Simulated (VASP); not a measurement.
Input of a VASP 6.6.1 run:

POSCAR

```
TiO
1.0
    3.0310000000      0.0000000000      0.0000000000
   -1.5155000000      2.6249229989      0.0000000000
    0.0000000000      0.0000000000      3.2377000000
Ti O
1 1
Direct
    0.6666666667      0.3333333333      0.0000000000
    0.0000000000      0.0000000000      0.5000000000
```

INCAR.step1

```
SYSTEM = TiO
ALGO     = Normal         ! electronic algorithm
EDIFF    = 1E-5           ! SCF threshold, eV
ENCUT    = 520            ! plane-wave cutoff, eV
GGA      = PE             ! functional
ISIF     = 2              ! what is computed and relaxed
ISMEAR   = -1             ! smearing method
LASPH    = .TRUE.         ! aspherical terms in the spheres
LCHARG   = .FALSE.        ! write CHGCAR
LMAXMIX  = 4              ! l up to which the mixer works
LREAL    = .FALSE.        ! projectors in reciprocal space
LWAVE    = .TRUE.         ! write WAVECAR
NELM     = 60             ! most SCF steps
PREC     = Accurate       ! precision mode
SIGMA    = 0.05           ! smearing width, eV
```

Contents of INCAR.step2:

```
SYSTEM = TiO
AEXX     = 0.25           ! exact-exchange fraction
ALGO     = Normal         ! electronic algorithm
EDIFF    = 1E-7           ! SCF threshold, eV
ENCUT    = 520            ! plane-wave cutoff, eV
GGA      = PE             ! functional
HFRCUT   = -1           
ISIF     = 2              ! what is computed and relaxed
ISMEAR   = -1             ! smearing method
ISTART   = 1            
LASPH    = .TRUE.         ! aspherical terms in the spheres
LCHARG   = .FALSE.        ! write CHGCAR
LHFCALC  = .TRUE.         ! exact exchange
LMAXMIX  = 4              ! l up to which the mixer works
LREAL    = .FALSE.        ! projectors in reciprocal space
LWAVE    = .FALSE.        ! write WAVECAR
NELM     = 60             ! most SCF steps
PREC     = Accurate       ! precision mode
PRECFOCK = Fast         
SIGMA    = 0.05           ! smearing width, eV
```

The input KPOINTS:

```
k-points
0
G
  5 5 4
  0 0 0
```

The input KPOINTS_OPT:

```
path GMKGALHA,LM,KH
12
line-mode
reciprocal
 0.0000000000  0.0000000000  0.0000000000  G
 0.5000000000  0.0000000000  0.0000000000  M

 0.5000000000  0.0000000000  0.0000000000  M
 0.3333333333  0.3333333333  0.0000000000  K

 0.3333333333  0.3333333333  0.0000000000  K
 0.0000000000  0.0000000000  0.0000000000  G

 0.0000000000  0.0000000000  0.0000000000  G
 0.0000000000  0.0000000000  0.5000000000  A

 0.0000000000  0.0000000000  0.5000000000  A
 0.5000000000  0.0000000000  0.5000000000  L

 0.5000000000  0.0000000000  0.5000000000  L
 0.3333333333  0.3333333333  0.5000000000  H

 0.3333333333  0.3333333333  0.5000000000  H
 0.0000000000  0.0000000000  0.5000000000  A

 0.5000000000  0.0000000000  0.5000000000  L
 0.5000000000  0.0000000000  0.0000000000  M

 0.3333333333  0.3333333333  0.0000000000  K
 0.3333333333  0.3333333333  0.5000000000  H
```

Potentials or basis: VASP PAW PBE potentials, release 64 (Ti_sv, O).

The run is started by

```console
$ cat potpaw_PBE.64/Ti_sv/POTCAR potpaw_PBE.64/O/POTCAR > POTCAR
$ cp INCAR.step1 INCAR
$ mpirun -np 1 vasp_std > vasp.out
$ cp INCAR.step2 INCAR
$ mpirun -np 1 vasp_std > vasp.out
```

Estimate the band gap on the k mesh.

1.14 eV, direct.

Estimate the pressure.

-42.1 GPa.

Levels at the corners of the path, in eV from the valence-band top:
| point | band 6 | band 7 | band 8 | band 9 | band 10 | band 11 | band 12 | band 13 |
| --- | --- | --- | --- | --- | --- | --- | --- | --- |
| Γ | -5.42 | -4.76 | -4.76 | -3.10 | 1.81 | 2.21 | 2.21 | 3.25 |
| M | -8.03 | -5.94 | -4.81 | -2.15 | 2.70 | 2.85 | 3.50 | 3.59 |
| M | -8.03 | -5.94 | -4.81 | -2.15 | 2.70 | 2.85 | 3.50 | 3.59 |
| K | -7.13 | -6.63 | -5.92 | 0.00 | 1.63 | 1.76 | 1.91 | 4.44 |
| K | -7.13 | -6.63 | -5.92 | 0.00 | 1.63 | 1.76 | 1.91 | 4.44 |
| Γ | -5.42 | -4.76 | -4.76 | -3.10 | 1.81 | 2.21 | 2.21 | 3.25 |
| Γ | -5.42 | -4.76 | -4.76 | -3.10 | 1.81 | 2.21 | 2.21 | 3.25 |
| A | -8.70 | -4.46 | -4.46 | -0.08 | 1.06 | 1.06 | 3.29 | 3.29 |
| A | -8.70 | -4.46 | -4.46 | -0.08 | 1.06 | 1.06 | 3.29 | 3.29 |
| L | -7.19 | -7.14 | -5.50 | -1.30 | 2.63 | 3.03 | 3.43 | 4.22 |
| L | -7.19 | -7.14 | -5.50 | -1.30 | 2.63 | 3.03 | 3.43 | 4.22 |
| H | -7.21 | -7.03 | -6.00 | -0.67 | 2.76 | 2.84 | 3.46 | 4.26 |
| H | -7.21 | -7.03 | -6.00 | -0.67 | 2.76 | 2.84 | 3.46 | 4.26 |
| A | -8.70 | -4.46 | -4.46 | -0.08 | 1.06 | 1.06 | 3.29 | 3.29 |
| L | -7.19 | -7.14 | -5.50 | -1.30 | 2.63 | 3.03 | 3.43 | 4.22 |
| M | -8.03 | -5.94 | -4.81 | -2.15 | 2.70 | 2.85 | 3.50 | 3.59 |
| K | -7.13 | -6.63 | -5.92 | 0.00 | 1.63 | 1.76 | 1.91 | 4.44 |
| H | -7.21 | -7.03 | -6.00 | -0.67 | 2.76 | 2.84 | 3.46 | 4.26 |

Caveat: the k mesh is coarse (spacing up to 0.49 Å⁻¹), so the values aren't converged, least of all with exact exchange; the pressure on the cell as given is tens of GPa; the PAW data sets were made with another functional, which shifts forces and pressure a little; the mesh misses the band edges, which the band path finds closer together.

Time and hardware: the PBE0 band structure behind this (2 atoms in its input) needed 17 min on one MPI rank of Intel Xeon Platinum 8559C (Emerald Rapids). The host was shared with other jobs.
